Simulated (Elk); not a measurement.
## Sb: the change of interstitial charge with volume per atom

All results are calculated (Elk 11.2.3 patched). All-electron APW+lo DFT of a crystal at fixed atoms; charges and moments inside the muffin-tin spheres and between them, moments signed along the start.

Cell of the first row (space group I4/mcm, No. 140):
```
cell vectors (Å)
  -3.9477     3.9477     1.9841
   3.9477    -3.9477     1.9841
   3.9477     3.9477    -1.9841
atoms (fractions of the cell vectors)
Sb  0.84874  0.65126  0.50000
Sb  0.34874  0.84874  0.19747
Sb  0.15126  0.34874  0.50000
Sb  0.65126  0.15126  0.80253
```

Settings of every row: method all-electron APW+lo; functional PBE; relativity scalar; k mesh 9x9x9; filling fermi-dirac; smearing width 0.0272 eV; radius times cutoff 8; density cutoff 16 1/bohr; wave l max 10; potential l max 7; inner l max 3; radial mesh scale 2; empty states per atom 8; radial step 4; loop limit 120; point nuclei yes; added local orbitals none.

Atom:
```csv
element,start moment (sign of the seed field),sphere radius (Å)
Sb,0,1.3759
Sb,0,1.3759
Sb,0,1.3759
Sb,0,1.3759
```

Limits: no spin-orbit coupling on heavy atoms; the cell comes from a prototype or a list of computed structures and needn't be the stable phase.

```csv
row,volume per atom (Å³),interstitial charge (electrons)
1,30.922,8.0662
2,31.58,8.1440
3,32.238,8.2163
4,32.567,8.2506
5,32.896,?
6,33.225,8.3162
7,33.554,8.3477
8,34.212,8.4077
9,34.87,8.4640
```

Question: what interstitial charge should row 5 give?

Worked fit of interstitial charge. Take t = volume per atom − 33, in Å³. The shown rows have t = -2.078, -1.42, -0.762, -0.433, 0.225, 0.554, 1.212, 1.87. Least squares give interstitial charge = 8.29446 + 0.099509 × t − 0.004845 × t² electrons; a straight line predicts inner rows, each left out in turn, worse (root mean square 0.0059 against 0.00055 electrons). The rows lie off it by -0.0006, 0.0006, 0.0005, 0.0001, -0.0004, -0.0004, -0.0002, 0.0004 (root mean square 0.00043 electrons). The withheld row has t = -0.104, so the fit gives 8.29446 + 0.099509 × (-0.104) − 0.004845 × (-0.104)² = 8.2841 electrons.

The calculation gave 8.2839 electrons. The fit lies 0.0002 electrons (0.05 % of the column's range) above it; its largest miss of a shown row is 0.0006 electrons.

Time and hardware: 9 timed runs behind this (inputs of 4 atoms) took 4.2 to 7 min of wall time each (median 6.1 min), on one thread of Arm Neoverse N1 or Arm Neoverse V2. Launch command: `OMP_NUM_THREADS=1 elk`. The hosts were shared with other jobs, which can slow a run.
